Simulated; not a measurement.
A plane-wave DFT run (scalar-relativistic PAW potentials unless the input names others): input and command.

```yaml
crystal:
  lattice:
    - [0.0, 2.111642008, 2.111642008]
    - [2.111642008, 0.0, 2.111642008]
    - [2.111642008, 2.111642008, 0.0]
  atoms:
    - { symbol: Fe, position: [0.0, 0.0, 0.0], spin: 4.0 }
    - { symbol: "N", position: [0.75, 0.75, 0.75] }
basis:
  ecutwfc: 500
kpoints:
  mp_grid: { grid: [18, 18, 18] }
hamiltonian:
  xc: r2scan
  hubbard: { sites: [{ species: Fe, l: d, u_eff: 1.0 }], double_counting: fll }
scf:
  occupations: { method: fermi_dirac, width: 0.001 }
  mixing: { algorithm: msr1, beta: 0.7, ndim: 16 }
output:
  forces: true
  eigenvalues: true
  stress: true
magnetization:
  spin_polarized: true
```

```bash
dft run input.yaml --threads 1 --pin off --max-ram 2560MiB --backend cpu --events-out ev --progress --plain --runs-dir out
```

Abridged log:
```
Basis set: ecut = 500 eV, 531 PW (Γ), exchange–correlation on 96×96×96 points (64 copies of the dense FFT grid, shifted against one another)
Bands: 17, of which v1, the nominal top of the filled ones, is band 11 counted from 1 (10 counted from 0)
Symmetry: 24 space group operations
k-points: 195 of 5832 (time reversal used)
SCF iter   1: F=—  HF=-4868.725933 eV  |F-HF|=—  |Δ(HF+E_count)|=         —  Δρ=5.11e-2 (↑5.11e-2 ↓4.67e-2) dr2=1.62e0  dr2_τ=1.25e-1  dr2_m=7.48e-2  M=3.670 μB ∫|m|=3.670 μB  β_m=0.70  ethr=3.10e-3  ⟨swp⟩=4.9  Hψ=30404  notcnv=0
SCF iter   2: F=—  HF=-4869.231429 eV  |F-HF|=—  |Δ(HF+E_count)|=   5.05e-1  Δρ=5.24e-2 (↑2.36e-2 ↓5.24e-2) dr2=3.46e-1  dr2_τ=2.71e-2  dr2_m=1.76e-1  M=3.303 μB ∫|m|=3.309 μB  β_m=0.70  ethr=3.10e-3  ⟨swp⟩=2.3  Hψ=14091  notcnv=0  defer=868
SCF iter   3: F=—  HF=-4869.465599 eV  |F-HF|=—  |Δ(HF+E_count)|=   2.34e-1  Δρ=3.92e-2 (↑3.92e-2 ↓3.19e-2) dr2=7.09e-1  dr2_τ=7.53e-3  dr2_m=6.56e-3  M=3.469 μB ∫|m|=3.479 μB  β_m=1.00  ethr=1.65e-3  ⟨swp⟩=3.2  Hψ=13561  notcnv=0  defer=862
SCF iter   4: F=—  HF=-4869.347683 eV  |F-HF|=—  |Δ(HF+E_count)|=   1.18e-1  Δρ=1.99e-2 (↑8.07e-3 ↓1.99e-2) dr2=3.29e-2  dr2_τ=4.08e-3  dr2_m=3.02e-2  M=3.265 μB ∫|m|=3.280 μB  β_m=0.70  ethr=1.65e-3  ⟨swp⟩=3.2  Hψ=13791  notcnv=0  defer=885
SCF iter   5: F=—  HF=-4869.355629 eV  |F-HF|=—  |Δ(HF+E_count)|=   7.95e-3  Δρ=1.33e-2 (↑8.95e-3 ↓1.33e-2) dr2=8.04e-3  dr2_τ=4.41e-4  dr2_m=2.03e-2  M=3.177 μB ∫|m|=3.192 μB  β_m=0.70  ethr=1.57e-4  ⟨swp⟩=2.7  Hψ=10687  notcnv=0  defer=878
SCF iter   6: F=—  HF=-4869.362247 eV  |F-HF|=—  |Δ(HF+E_count)|=   6.62e-3  Δρ=1.12e-2 (↑7.43e-3 ↓1.12e-2) dr2=6.82e-3  dr2_τ=2.57e-4  dr2_m=1.39e-2  M=3.105 μB ∫|m|=3.120 μB  β_m=0.70  ethr=3.83e-5  ⟨swp⟩=2.3  Hψ=8055  notcnv=0  defer=879
SCF iter   7: F=—  HF=-4869.371894 eV  |F-HF|=—  |Δ(HF+E_count)|=   9.65e-3  Δρ=8.94e-3 (↑8.94e-3 ↓6.80e-3) dr2=4.37e-2  dr2_τ=6.00e-4  dr2_m=4.85e-4  M=3.128 μB ∫|m|=3.142 μB  β_m=1.00  ethr=3.25e-5  ⟨swp⟩=3.2  Hψ=11615  notcnv=0  defer=883
SCF iter   8: F=—  HF=-4869.365555 eV  |F-HF|=—  |Δ(HF+E_count)|=   6.34e-3  Δρ=5.64e-3 (↑4.04e-3 ↓5.64e-3) dr2=1.56e-3  dr2_τ=4.08e-4  dr2_m=3.78e-3  M=3.067 μB ∫|m|=3.081 μB  β_m=0.70  ethr=3.25e-5  ⟨swp⟩=3.0  Hψ=13443  notcnv=0  defer=899
   ...
SCF iter   6: F=-4869.775940 eV  HF=-4869.775687 eV  |F-HF|=2.52e-4  |Δ(HF+E_count)|=   2.21e-5  Δρ=2.30e-3 (↑2.25e-3 ↓2.30e-3) dr2=3.27e-6  dr2_τ=1.72e-5  dr2_m=8.92e-4  M=-0.028 μB ∫|m|=0.048 μB  ethr=4.76e-6  ⟨swp⟩=1.0  Hψ=15380  notcnv=0
SCF iter   7: F=-4869.776124 eV  HF=-4869.776124 eV  |F-HF|=1.94e-7  |Δ(HF+E_count)|=   4.37e-4  Δρ=7.16e-5 (↑5.67e-5 ↓7.16e-5) dr2=1.74e-7  dr2_τ=1.15e-8  dr2_m=6.81e-7  M=-0.022 μB ∫|m|=0.027 μB  ethr=4.76e-6  ⟨swp⟩=1.0  Hψ=16452  notcnv=0
SCF iter   8: F=-4869.776125 eV  HF=-4869.776125 eV  |F-HF|=6.49e-10  |Δ(HF+E_count)|=   4.37e-7  Δρ=3.52e-6 (↑3.52e-6 ↓3.46e-6) dr2=1.24e-9  dr2_τ=1.35e-10  dr2_m=1.73e-9  M=-0.021 μB ∫|m|=0.026 μB  ethr=4.76e-10  ⟨swp⟩=2.0  Hψ=19981  notcnv=0
this SCF's setup event announced max_iter 8: a cap that the engine derives, which gives way to 126 iterations because this look along open shells stands lower than the state that it set out from. From here on the SCF can send more iterations than it announced.
SCF iter   9: F=-4869.776125 eV  HF=-4869.776125 eV  |F-HF|=6.56e-10  |Δ(HF+E_count)|=  3.64e-11  Δρ=3.53e-6 (↑3.53e-6 ↓3.47e-6) dr2=1.24e-9  dr2_τ=1.40e-10  dr2_m=1.74e-9  M=-0.021 μB ∫|m|=0.026 μB  ethr=5.90e-12  ⟨swp⟩=1.2  Hψ=23293  notcnv=0
SCF 2 converged in 9 iterations: F = -4869.776125 eV  dr2 = 1.24e-9
SCF iter   1: F=-4869.776125 eV  HF=-4869.776125 eV  |F-HF|=6.55e-10  |Δ(HF+E_count)|=         —  Δρ=3.53e-6 (↑3.53e-6 ↓3.47e-6) dr2=1.24e-9  dr2_τ=1.39e-10  dr2_m=1.73e-9  M=-0.021 μB ∫|m|=0.026 μB  β_m=0.70  ethr=5.95e-12  ⟨swp⟩=3.0  Hψ=36340  notcnv=0
SCF iter   2: F=-4869.776125 eV  HF=-4869.776125 eV  |F-HF|=7.41e-9  |Δ(HF+E_count)|=   2.60e-9  Δρ=4.48e-6 (↑3.19e-6 ↓4.48e-6) dr2=8.30e-9  dr2_τ=1.23e-10  dr2_m=4.23e-10  M=-0.021 μB ∫|m|=0.026 μB  β_m=0.62  ethr=5.93e-12  ⟨swp⟩=3.0  Hψ=15666  notcnv=0
SCF iter   3: F=-4869.776125 eV  HF=-4869.776125 eV  |F-HF|=1.21e-8  |Δ(HF+E_count)|=  8.91e-10  Δρ=5.27e-6 (↑5.27e-6 ↓4.17e-6) dr2=1.31e-8  dr2_τ=1.43e-10  dr2_m=2.34e-10  M=-0.021 μB ∫|m|=0.026 μB  β_m=0.46  ethr=5.93e-12  ⟨swp⟩=1.2  Hψ=19055  notcnv=0
SCF iter   4: F=-4869.776125 eV  HF=-4869.776125 eV  |F-HF|=1.09e-11  |Δ(HF+E_count)|=   1.68e-9  Δρ=4.18e-7 (↑2.81e-7 ↓4.18e-7) dr2=2.94e-11  dr2_τ=1.04e-12  dr2_m=1.36e-11  M=-0.021 μB ∫|m|=0.026 μB  ethr=5.93e-12  ⟨swp⟩=1.0  Hψ=18163  notcnv=0
SCF 3 converged in 4 iterations: F = -4869.776125 eV  dr2 = 2.94e-11
SCF converged after 4 iterations
Magnetization: -0.0215 μB (10.4893 up, 10.5107 down)
Absolute magnetization: 0.0262 μB (∫|ρ↑−ρ↓|, with the PAW one-centre terms)
Spin contamination: 0.0001 ħ² per cell (⟨S²⟩ above its minimum at these occupations)
Per-site moments (μB) at R_I (Å): [(-0.01989640, 0.75435344), (0.00206262, 0.75435344)]
Free energy (F): -4869.776125 eV
Harris-Foulkes:  -4869.776125 eV  (|F-HF|=1.09e-11)
Internal energy: -4869.776116 eV  (E = F + TS)
E sigma→0 (E₀):  -4869.776120 eV
Entropy (-TS):   -0.000008 eV (-0.004 meV/atom)
Fermi energy:    14.765162 eV
--- Forces (eV/Å), atoms counted from 1 ---
  atom   1  Fe     0.00000000     0.00000000     0.00000000
  atom   2  N      0.00000000     0.00000000     0.00000000
--- Stress (GPa, compression-positive) ---
       -4.791349       0.000000       0.000000
        0.000000      -4.791349       0.000000
        0.000000       0.000000      -4.791349
  P = ⅓ Tr σ = -4.7913 GPa (-47.913 kbar)
Occupation matrices written to <dir>
```

Apart from outputs and empty bands, the input differs from a reference run on usual settings in scf.occupations.method: "gaussian" → "fermi_dirac"; scf.occupations.width: 0.1 → 0.001; hamiltonian.hubbard: not typed → {"sites": [{"species": "Fe", "l": "d", "u_eff": 1.0}], "double_counting": "fll"}; scf.mixing.algorithm: not typed → "msr1"; scf.mixing.beta: not typed → 0.7; scf.mixing.ndim: not typed → 16. The reference, at the same geometry (not necessarily relaxed), gave pressure -5.75 GPa, largest force 0.000 eV/Å, no gap on the mesh. This run converged in 87 SCF iterations (reference: 23) with an energy at zero smearing 480 meV/atom above the reference's (the Hamiltonian itself differs), pressure -4.79 GPa, largest force 0.000 eV/Å, no gap on the mesh. Its k mesh, for so narrow a smearing in a metal, is looser than usual. The Hamiltonian differs as well, so the change in the result can't be put down to that alone.

Moments start parallel, and another magnetic order may lie lower.

The run took 6.4 min on 1 thread of Arm Neoverse V1, on a shared host, peak memory 0.76 GiB.